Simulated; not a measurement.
# FeCo3: how settings move the results

An exercise on one series of results from a longer session: the logs are not shown, and one member is left open.

Computed with an electronic-structure code (DFT PBEsol, scalar-relativistic, plane waves, PAW for the base; runs at other levels say so in their headings and inputs, unless a step's input says otherwise).

### The system as given

Symmetry: Pm-3m, No. 221, cubic system. The conventional cell has a = 3.536 Å, b = 3.536 Å, c = 3.536 Å, α = 90.00°, β = 90.00°, γ = 90.00°. Fe (site symmetry m-3m) has 12 Co at 2.50 Å as nearest neighbours. Co (site symmetry 4/mmm) has 4 Fe at 2.50 Å and 8 Co at 2.50 Å as nearest neighbours.

Structure file:

```
Fe Co
1.0
     3.53570    0.00000    0.00000
     0.00000    3.53570    0.00000
     0.00000    0.00000    3.53570
Fe Co
1 3
Direct
  0.00000 0.00000 0.00000
  0.50000 0.50000 0.00000
  0.50000 0.00000 0.50000
  0.00000 0.50000 0.50000
```

Source of the structure: the Materials Project (structure only). It is taken as it stands there.

Set-up of the first run:

input.yaml reads:

```yaml
crystal:
  lattice:
    - [3.53570262, 0.0, 0.0]
    - [0.0, 3.53570262, 0.0]
    - [0.0, 0.0, 3.53570262]
  atoms:
    - { symbol: Fe, position: [0.0, 0.0, 0.0], spin: 4.0 }
    - { symbol: Co, position: [0.5, 0.5, 0.0], spin: 3.0 }
    - { symbol: Co, position: [0.5, 0.0, 0.5], spin: 3.0 }
    - { symbol: Co, position: [0.0, 0.5, 0.5], spin: 3.0 }
basis:
  ecutwfc: 420
kpoints:
  mp_grid: { grid: [6, 6, 6] }
hamiltonian:
  xc: pbesol
scf:
  occupations: { method: gaussian, width: 0.1 }
output:
  forces: true
  stress: true
  eigenvalues: true
  populations: true
magnetization:
  spin_polarized: true
```

Launch:

```bash
dft run input.yaml --threads 1 --pin off --max-ram 2560MiB --backend cpu --events-out ev --progress --plain --runs-dir out
```

Among the steps run: Quick check of gap, pressure and forces; The base run, for reference; Relaxation, functional: LDA; Relaxation, functional: PBEsol; Relaxing with functional PBE; Relaxing with functional r2SCAN.

One of the session's tables, all rows but one given; the rest of the session is left out.

| functional | a (Å) | volume (Å³/atom) |
| --- | --- | --- |
| LDA | 3.436 | 10.14 |
| PBEsol | 3.488 | 10.61 |
| PBE | ? | ? |
| r2SCAN | 3.537 | 11.06 |

**Question.** Estimate the row for PBE.

**Answer.** a (Å): 3.545; volume (Å³/atom): 11.14. In the column «a (Å)» it is the highest.

To keep in mind: Other magnetic orders or occupations could lie lower; they were not searched in full.

Wall times with 4 atoms in the input, where recorded: PBEsol single point (2 runs), 11 to 35 s each; PBE cell relaxation, 1.9 min; PBEsol cell relaxation, 3.1 min; LDA cell relaxation, 3.2 min; r2SCAN cell relaxation, 4.9 min. They ran on one thread of Intel Xeon Platinum 8259CL (Skylake/Cascade Lake). The times give a sense of scale, and aren't a controlled comparison. The hosts were shared with other jobs. The program was a development build.
